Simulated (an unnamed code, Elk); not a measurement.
**Changing the Hamiltonian for CuCl**

```yaml
crystal:
  lattice:
    - [1.90530, 1.10002, 3.05433]
    - [-1.90530, 1.10002, 3.05433]
    - [0.00000, -2.20005, 3.05433]
  atoms:
    - { symbol: Cu, position: [0.01131, 0.01131, 0.01131] }
    - { symbol: Cl, position: [0.75569, 0.75569, 0.75569] }
```

Atoms are numbered in the order listed.

Structure from Materials Project entry mp-22914 (possibly hypothetical), not relaxed further.

Level of theory: DFT, PBE, all-electron APW+lo, Dirac cores, scalar-relativistic bands in Elk 11.2.3 with local patches.

The runs use a Γ-centred 8×8×8 k mesh, Fermi–Dirac smearing of 0.0272 eV, R·Kmax = 8 on the mean sphere radius, lmax = 10, no spin polarisation; local orbitals for empty d or f shells were added to the species files; the unnamed code's LAPW agrees with Elk's plain run of this crystal within 0.15 eV in the gap (where the two part, Elk's levels and gaps are left out).

Sphere radii are held at Cu 2.09, Cl 1.92 bohr in all runs.

| run | gap on the k mesh (eV) | sphere charge Cu1 (e) | sphere charge Cl2 (e) |
| --- | --- | --- | --- |
| base (PBE) | ? | 27.570 | 14.809 |
| TB-mBJ exchange potential | ? | 27.564 | 14.977 |
| spin-orbit coupling on | ? | 27.569 | 14.809 |

Question: Fill in "gap on the k mesh (eV)" for the row "base (PBE)".

Answer: 0.58.

Question: Give the missing entry: row "spin-orbit coupling on", column "gap on the k mesh (eV)".

Answer: 0.53.

Question: Fill in "gap on the k mesh (eV)" for the row "TB-mBJ exchange potential".

Answer: 1.80.

TB-mBJ is a potential without an energy functional, made for band gaps.

Wall times with 2 atoms in the input: unnamed code, 31 s on one thread (processor not recorded). Some hosts were shared with other jobs. The unnamed code was a development build.
